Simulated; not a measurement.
# TaRu: the effect of functional

Crystal: TaRu.

```
CELL_PARAMETERS angstrom
3.09318 0.00000 0.00000
0.00000 3.09318 0.00000
0.00000 0.00000 3.43360
ATOMIC_POSITIONS crystal
Ta 0.50000 0.50000 0.50000
Ru 0.00000 0.00000 0.00000
```

The cell isn't the ideal one: volume scaled by 1.04.

Alike in all runs:

* Program: an electronic-structure code
* Task: single point
* Potentials or basis: all-electron LAPW, scalar-relativistic
* Cutoff: 266 eV (chosen from the basis error)
* Basis error allowed: 0.001 eV/atom
* k mesh: 9 × 9 × 8
* Occupations: fermi-dirac, width 0.05 eV
* Spin: no spin polarisation

Task: One run gave: pressure -19.0 GPa. Which functional did it use?
A. r2SCAN
B. LDA
C. PBEsol

Result: B.

```csv
functional,pressure (GPa)
LDA,-19.0
PBEsol,-14.0
r2SCAN,-10.6
```

The runs don't all hold the same shells in valence.

Runs at the PBE level aren't shown here.

Time and hardware: 3 timed runs behind this (inputs of 2 atoms) needed 31 to 35 s of wall time each, on one thread of AMD EPYC 7R43 (Zen 3). The hosts were shared, so the times are rough. The program was a development build.
